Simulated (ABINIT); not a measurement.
# AlIr (Pm-3m) in ABINIT: further runs

The runs below take AlIr through equation of state, with LDA, PBEsol.

Everything below comes from runs of ABINIT 10.8.3 (patched build). Logs are shortened: lines on timing, memory, paths and dates and some standing lists are left out, and cuts for length are marked. The log counts tension as positive stress, the text compression.

## Step 1: The structure

The structure is cubic, space group Pm-3m (No. 221). Conventional cell: a = 2.995 Å, b = 2.995 Å, c = 2.995 Å, α = 90.00°, β = 90.00°, γ = 90.00°. Ir (site symmetry m-3m) is surrounded by 8 Al at 2.59 Å. Al (site symmetry m-3m) has 8 Ir at 2.59 Å as nearest neighbours.

The cell comes from a database or a generator and needn't be the stable form of this composition.

## Step 2: Equation of state, LDA

File run.abi:

```
# Datasets: one volume each
ndtset 7
getwfk -1
scalecart1 3*0.9795861087
scalecart2 3*0.9864848297
scalecart3 3*0.9932883884
scalecart4 3*1.0000000000
scalecart5 3*1.0066227096
scalecart6 3*1.0131594038
scalecart7 3*1.0196128224

# Pseudopotentials
pp_dirpath "./"
pseudos "Ir.GGA_PBE-JTH.xml, Al.GGA_PBE-JTH.xml"

# Structure
acell 2.99455485 2.99455485 2.99455485 Angstrom
rprim
     1.0000000000     0.0000000000     0.0000000000
     0.0000000000     1.0000000000     0.0000000000
     0.0000000000     0.0000000000     1.0000000000
ntypat 2
znucl 77 13
natom 2
typat 1 2
xred
     0.5000000000     0.5000000000     0.5000000000
     0.0000000000     0.0000000000     0.0000000000

# Plane-wave basis
ecut 19.0
pawecutdg 38.0

# k points
kptopt 1
ngkpt 9 9 9
nshiftk 1
shiftk 0.0 0.0 0.0

# Exchange and correlation
ixc 7

# Bands and occupations
nband 13
occopt 3
tsmear 0.05 eV

# SCF cycle
nstep 100
tolvrs 1.0e-9

# Output
iomode 3
prtwf 1
prtden 0
prteig 0
prtebands 0
enunit 2
```

Potentials or basis: JTH PAW PBE v2.0.

On the command line:

```
$ abinit run.abi > log 2>&1
```

run.abo:

```text
.Version 10.8.3 of ABINIT
 DATASET    1 : space group Pm -3 m (#221); Bravais cP (primitive cubic)
================================================================================
 Values of the parameters that define the memory need for DATASET  1.
     intxc =       0    ionmov =       0      iscf =      17    lmnmax =      18
     lnmax =       6     mgfft =      24  mpssoang =       3    mqgrid =    3001
     natom =       2  nloc_mem =       2    nspden =       1   nspinor =       1
    nsppol =       1      nsym =      48    n1xccc =       1    ntypat =       2
    occopt =       3   xclevel =       1
       mpw =         691          nfft =       13824          nkpt =          35
 PAW method is used; the additional fine FFT grid is defined by:
   mgfftf=        32    nfftf =     32768
================================================================================
================================================================================
[... 71 lines left out ...]
 DATASET    7 : space group Pm -3 m (#221); Bravais cP (primitive cubic)
================================================================================
 Values of the parameters that define the memory need for DATASET  7.
     intxc =       0    ionmov =       0      iscf =      17    lmnmax =      18
     lnmax =       6     mgfft =      24  mpssoang =       3    mqgrid =    3001
     natom =       2  nloc_mem =       2    nspden =       1   nspinor =       1
    nsppol =       1      nsym =      48    n1xccc =       1    ntypat =       2
    occopt =       3   xclevel =       1
       mpw =         776          nfft =       13824          nkpt =          35
 PAW method is used; the additional fine FFT grid is defined by:
   mgfftf=        36    nfftf =     46656
================================================================================
================================================================================

--------------------------------------------------------------------------------
------------- Echo of variables that govern the present computation ------------
--------------------------------------------------------------------------------
 -outvars: echo values of preprocessed input variables --------
            acell      5.6588885355E+00  5.6588885355E+00  5.6588885355E+00 Bohr
              amu      1.92220000E+02  2.69815390E+01
             ecut      1.90000000E+01 Hartree
           enunit           2
           getwfk          -1
              ixc           7
           jdtset        1    2    3    4    5    6    7
         kptrlatt        9    0    0      0    9    0      0    0    9
          kptrlen1     4.98903174E+01
          kptrlen2     5.02416692E+01
          kptrlen3     5.05881745E+01
          kptrlen4     5.09299968E+01
          kptrlen5     5.12672914E+01
          kptrlen6     5.16002052E+01
          kptrlen7     5.19288778E+01
            natom           2
            nband          13
           ndtset           7
            ngfft          24      24      24
          ngfftdg1         32      32      32
          ngfftdg2         32      32      32
          ngfftdg3         32      32      32
          ngfftdg4         32      32      32
          ngfftdg5         32      32      32
          ngfftdg6         32      32      32
          ngfftdg7         36      36      36
             nkpt          35
            nstep         100
             nsym          48
           ntypat           2
           occopt           3
        pawecutdg      3.80000000E+01 Hartree
           prtden           0
        prtebands           0
           prteig           0
            rprim1     9.7958610870E-01  0.0000000000E+00  0.0000000000E+00
                       0.0000000000E+00  9.7958610870E-01  0.0000000000E+00
                       0.0000000000E+00  0.0000000000E+00  9.7958610870E-01
            rprim2     9.8648482970E-01  0.0000000000E+00  0.0000000000E+00
                       0.0000000000E+00  9.8648482970E-01  0.0000000000E+00
                       0.0000000000E+00  0.0000000000E+00  9.8648482970E-01
            rprim3     9.9328838840E-01  0.0000000000E+00  0.0000000000E+00
                       0.0000000000E+00  9.9328838840E-01  0.0000000000E+00
                       0.0000000000E+00  0.0000000000E+00  9.9328838840E-01
            rprim4     1.0000000000E+00  0.0000000000E+00  0.0000000000E+00
                       0.0000000000E+00  1.0000000000E+00  0.0000000000E+00
                       0.0000000000E+00  0.0000000000E+00  1.0000000000E+00
            rprim5     1.0066227096E+00  0.0000000000E+00  0.0000000000E+00
                       0.0000000000E+00  1.0066227096E+00  0.0000000000E+00
                       0.0000000000E+00  0.0000000000E+00  1.0066227096E+00
            rprim6     1.0131594038E+00  0.0000000000E+00  0.0000000000E+00
                       0.0000000000E+00  1.0131594038E+00  0.0000000000E+00
                       0.0000000000E+00  0.0000000000E+00  1.0131594038E+00
            rprim7     1.0196128224E+00  0.0000000000E+00  0.0000000000E+00
                       0.0000000000E+00  1.0196128224E+00  0.0000000000E+00
                       0.0000000000E+00  0.0000000000E+00  1.0196128224E+00
          spgroup         221
           tolvrs      1.00000000E-09
           tsmear      1.83746611E-03 Hartree
            typat      1  2
           useylm           1
           xangst1     1.4667121664E+00  1.4667121664E+00  1.4667121664E+00
                       0.0000000000E+00  0.0000000000E+00  0.0000000000E+00
           xangst2     1.4770414656E+00  1.4770414656E+00  1.4770414656E+00
                       0.0000000000E+00  0.0000000000E+00  0.0000000000E+00
           xangst3     1.4872282805E+00  1.4872282805E+00  1.4872282805E+00
                       0.0000000000E+00  0.0000000000E+00  0.0000000000E+00
           xangst4     1.4972774250E+00  1.4972774250E+00  1.4972774250E+00
                       0.0000000000E+00  0.0000000000E+00  0.0000000000E+00
           xangst5     1.5071934586E+00  1.5071934586E+00  1.5071934586E+00
                       0.0000000000E+00  0.0000000000E+00  0.0000000000E+00
           xangst6     1.5169807032E+00  1.5169807032E+00  1.5169807032E+00
                       0.0000000000E+00  0.0000000000E+00  0.0000000000E+00
           xangst7     1.5266432612E+00  1.5266432612E+00  1.5266432612E+00
                       0.0000000000E+00  0.0000000000E+00  0.0000000000E+00
            xcart1     2.7716843000E+00  2.7716843000E+00  2.7716843000E+00
                       0.0000000000E+00  0.0000000000E+00  0.0000000000E+00
            xcart2     2.7912038466E+00  2.7912038466E+00  2.7912038466E+00
                       0.0000000000E+00  0.0000000000E+00  0.0000000000E+00
            xcart3     2.8104541368E+00  2.8104541368E+00  2.8104541368E+00
                       0.0000000000E+00  0.0000000000E+00  0.0000000000E+00
            xcart4     2.8294442678E+00  2.8294442678E+00  2.8294442678E+00
                       0.0000000000E+00  0.0000000000E+00  0.0000000000E+00
            xcart5     2.8481828555E+00  2.8481828555E+00  2.8481828555E+00
                       0.0000000000E+00  0.0000000000E+00  0.0000000000E+00
            xcart6     2.8666780674E+00  2.8666780674E+00  2.8666780674E+00
                       0.0000000000E+00  0.0000000000E+00  0.0000000000E+00
            xcart7     2.8849376557E+00  2.8849376557E+00  2.8849376557E+00
                       0.0000000000E+00  0.0000000000E+00  0.0000000000E+00
             xred      5.0000000000E-01  5.0000000000E-01  5.0000000000E-01
                       0.0000000000E+00  0.0000000000E+00  0.0000000000E+00
            znucl       77.00000   13.00000

================================================================================

 chkinp: Checking input parameters for consistency, jdtset=   1.

 chkinp: Checking input parameters for consistency, jdtset=   2.
[... 35 lines left out ...]
 getcut: wavevector=  0.0000  0.0000  0.0000  ngfft=  24  24  24
         ecut(hartree)=     19.000   => boxcut(ratio)=   2.20646

 getcut : COMMENT -
  Note that boxcut > 2.2 ; recall that boxcut=Gcut(box)/Gcut(sphere) = 2
  is sufficient for exact treatment of convolution.
  Such a large boxcut is a waste : you could raise ecut
  e.g. ecut=   23.125159 Hartrees makes boxcut=2

 Fine grid specifications (used for densities):

 getcut: wavevector=  0.0000  0.0000  0.0000  ngfft=  32  32  32
         ecut(hartree)=     38.000   => boxcut(ratio)=   2.08027

--- Pseudopotential description ------------------------------------------------
- pspini: atom type   1  psp file is ./Ir.GGA_PBE-JTH.xml
 Pseudopotential format is: paw10
 basis_size (lnmax)=  6 (lmn_size= 18), orbitals=   0   0   1   1   2   2
 Spheres core radius: rc_sph= 2.51065676
 Shapefunction is SIN type: shapef(r)=[sin(pi*r/rshp)/(pi*r/rshp)]**2
 Radius for shape functions =  2.20407242
 Compensation charge density is not taken into account in XC energy/potential

- pspini: atom type   2  psp file is ./Al.GGA_PBE-JTH.xml
 Pseudopotential format is: paw10
 basis_size (lnmax)=  4 (lmn_size=  8), orbitals=   0   0   1   1
 Spheres core radius: rc_sph= 1.90363307
 Shapefunction is SIN type: shapef(r)=[sin(pi*r/rshp)/(pi*r/rshp)]**2
 Radius for shape functions =  1.60786206
 Compensation charge density is not taken into account in XC energy/potential

   5.65293540E+02                                ecore*ucvol(ha*bohr**3)
--------------------------------------------------------------------------------

================================================================================

--- !BeginCycle
iteration_state: {dtset: 1, }
solver: {iscf: 17, nstep: 100, nline: 4, wfoptalg: 10, }
tolerances: {tolvrs: 1.00E-09, }
...
[... 1129 lines left out ...]
 getcut: wavevector=  0.0000  0.0000  0.0000  ngfft=  36  36  36
         ecut(hartree)=     38.000   => boxcut(ratio)=   2.24843

 getcut : COMMENT -
  Note that boxcut > 2.2 ; recall that boxcut=Gcut(box)/Gcut(sphere) = 2
  is sufficient for exact treatment of convolution.
  Such a large boxcut is a waste : you could raise ecut
  e.g. ecut=   48.026607 Hartrees makes boxcut=2

--------------------------------------------------------------------------------

-inwffil : will read wavefunctions from disk file runo_DS6_WFK.nc

================================================================================
[... 148 lines left out ...]
-Cartesian components of stress tensor (GPa)         [Pressure= -1.6825E+01 GPa]
- sigma(1 1)=  1.68249448E+01  sigma(3 2)=  0.00000000E+00
- sigma(2 2)=  1.68249448E+01  sigma(3 1)=  0.00000000E+00
- sigma(3 3)=  1.68249448E+01  sigma(2 1)=  0.00000000E+00

== END DATASET(S) ==============================================================
================================================================================

 -outvars: echo values of variables after computation  --------
            acell      5.6588885355E+00  5.6588885355E+00  5.6588885355E+00 Bohr
           etotal1    -7.9539130286E+01
           etotal2    -7.9540223277E+01
           etotal3    -7.9540593381E+01
           etotal4    -7.9540310576E+01
           etotal5    -7.9539437610E+01
           etotal6    -7.9538040303E+01
           etotal7    -7.9536181914E+01
            fcart1    -0.0000000000E+00 -0.0000000000E+00 -0.0000000000E+00
                      -0.0000000000E+00 -0.0000000000E+00 -0.0000000000E+00
            fcart2    -0.0000000000E+00 -0.0000000000E+00 -0.0000000000E+00
                      -0.0000000000E+00 -0.0000000000E+00 -0.0000000000E+00
            fcart3    -0.0000000000E+00 -0.0000000000E+00 -0.0000000000E+00
                      -0.0000000000E+00 -0.0000000000E+00 -0.0000000000E+00
            fcart4    -0.0000000000E+00 -0.0000000000E+00 -0.0000000000E+00
                      -0.0000000000E+00 -0.0000000000E+00 -0.0000000000E+00
            fcart5    -0.0000000000E+00 -0.0000000000E+00 -0.0000000000E+00
                      -0.0000000000E+00 -0.0000000000E+00 -0.0000000000E+00
[... 38 lines left out ...]
                       0.0000000000E+00  0.0000000000E+00  0.0000000000E+00
           xangst1     1.4667121664E+00  1.4667121664E+00  1.4667121664E+00
                       0.0000000000E+00  0.0000000000E+00  0.0000000000E+00
           xangst2     1.4770414656E+00  1.4770414656E+00  1.4770414656E+00
                       0.0000000000E+00  0.0000000000E+00  0.0000000000E+00
           xangst3     1.4872282805E+00  1.4872282805E+00  1.4872282805E+00
                       0.0000000000E+00  0.0000000000E+00  0.0000000000E+00
           xangst4     1.4972774250E+00  1.4972774250E+00  1.4972774250E+00
                       0.0000000000E+00  0.0000000000E+00  0.0000000000E+00
           xangst5     1.5071934586E+00  1.5071934586E+00  1.5071934586E+00
                       0.0000000000E+00  0.0000000000E+00  0.0000000000E+00
           xangst6     1.5169807032E+00  1.5169807032E+00  1.5169807032E+00
                       0.0000000000E+00  0.0000000000E+00  0.0000000000E+00
           xangst7     1.5266432612E+00  1.5266432612E+00  1.5266432612E+00
                       0.0000000000E+00  0.0000000000E+00  0.0000000000E+00
             xred      5.0000000000E-01  5.0000000000E-01  5.0000000000E-01
                       0.0000000000E+00  0.0000000000E+00  0.0000000000E+00
 Calculation completed.
```

Run time: 62 s. Hardware: 1 thread of Intel Xeon Platinum 8259CL at 2.50GHz (Skylake/Cascade Lake), shared host; peak memory 0.12 GiB.

What came out:

```
Equilibrium volume                      : 13.17 Å³/atom
Bulk modulus                            : 258 GPa
Pressure derivative of the bulk modulus : 4.4
```

Energy against volume, from the lowest point:
```tsv
volume (Å³/atom)	energy (meV/atom)
12.621	19.91
12.890	5.04
13.158	0.00
13.427	3.85
13.695	15.73
13.964	34.74
14.232	60.02
```

Caveat: pressures at fixed basis lie under the slope of the energies; the PAW data sets were made with another functional, which shifts forces and pressure a little. The run has no spin-orbit coupling, so splittings on Ir are missing.

## Step 3: Equation of state, PBEsol

Changes to run.abi since step 2:

```diff
@@ -32,2 +32,3 @@
 pawecutdg 38.0
+pawxcdev 0
 
@@ -40,3 +41,3 @@
 # Exchange and correlation
-ixc 7
+ixc -116133
```

Potentials or basis: JTH PAW PBE v2.0.

On the command line:

```
$ abinit run.abi > log 2>&1
```

It took 1.9 min on 1 thread of Intel Xeon Platinum 8259CL at 2.50GHz (Skylake/Cascade Lake), shared host; peak memory 0.14 GiB.

It converged, with:

```yaml
Equilibrium_volume: 13.38 Å³/atom
Bulk_modulus: 249 GPa
Pressure_derivative_of_the_bulk_modulus: 4.4
```

Energy against volume, from the lowest point:
```tsv
volume (Å³/atom)	energy (meV/atom)
12.621	37.44
12.890	15.12
13.158	2.96
13.427	0.00
13.695	5.36
13.964	18.13
14.232	37.43
```

Caveat: pressures at fixed basis lie under the slope of the energies; the PAW data sets were made with another functional, which shifts forces and pressure a little. The run has no spin-orbit coupling, so splittings on Ir are missing.

## Step 4: The reference run

An earlier run on the cell as given: functional PBEsol; potentials or basis JTH PAW PBE v2.0; cutoff 435 eV; k mesh 9 × 9 × 9; occupations fermi-dirac, width 0.05 eV; no spin polarisation.

- Pressure: -0.9 GPa
- Band gap on the k mesh: none (metal or under the smearing width)
- Valence electrons inside the program's atomic spheres: Ir 13.68; Al 0.82

## Step 5: Overview

| task | level | cutoff (eV) | fine-grid cutoff | V0 of scaled cells (Å³/atom) | B0 (GPa) |
| --- | --- | --- | --- | --- | --- |
| equation of state | LDA | 517 | 1034.03 eV | 13.17 | 258 |
| equation of state | PBEsol | 517 | 1034.03 eV | 13.38 | 249 |
| single point | PBEsol | 435 | 870.764 eV | - | - |

Alike in all rows: potentials or basis JTH PAW PBE v2.0; no spin polarisation; cell as given; k mesh 9 × 9 × 9; smearing fermi-dirac 0.05 eV.

Caveats: the PAW data sets were made with another functional, which shifts forces and pressure a little; pressures at fixed basis lie under the slope of the energies (some runs).

Absolute energies hang on the potentials; compare differences alone.
